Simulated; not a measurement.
All numbers below come from an electronic-structure code, DFT PBE, scalar-relativistic, plane waves, PAW. Cutoff 420 eV, Γ-centred meshes of about 0.25 Å⁻¹ or finer for metals and 0.3 Å⁻¹ for insulators (2π included), Gaussian smearing. No spin polarisation.

A is a structure of LaPt₂ on record, a cell as deposited in COD. B is the lowest cell that a search over 37 trial structures found without seeing A, relaxed at this level.

A.

```
La Pt
1.0
     0.00000    3.88700    3.88700
     3.88700    0.00000    3.88700
     3.88700    3.88700    0.00000
La Pt
2 4
Cartesian
  0.0000 0.0000 0.0000
  1.9435 1.9435 1.9435
  4.8588 4.8588 4.8588
  4.8588 2.9153 2.9153
  2.9153 2.9153 4.8588
  2.9153 4.8588 2.9153
```

B.

```
La Pt
1.0
     0.00000    3.93103    3.93103
     3.93103    0.00000    3.93103
     3.93103    3.93103    0.00000
La Pt
2 4
Cartesian
  0.0000 0.0000 0.0000
  1.9655 1.9655 1.9655
  4.9138 4.9138 4.9138
  4.9138 2.9483 2.9483
  2.9483 2.9483 4.9138
  2.9483 4.9138 2.9483
```

Question: Did the search find A's structure, and how do the energies compare once A is relaxed?

Answer: A relaxes into the same structure; its volume changes by 3.4 % to 20.25 Å³/atom. The two are level, and the search found it.

Spin–orbit coupling, which can matter for Pt, is left out. Some types were kept out of the candidates beforehand, so the set may lack a known form.

Time and hardware: 3 of the runs behind this (PBE cell relaxation; inputs of 6 atoms) took 28 to 53 s of wall time each, on one thread of AMD EPYC 7R43 (Zen 3). Launch command: `dft run input.yaml --threads 1 --pin off --max-ram 2560MiB --backend cpu --events-out ev --progress --plain --runs-dir out`. The hosts were shared with other jobs. The program was a development build.
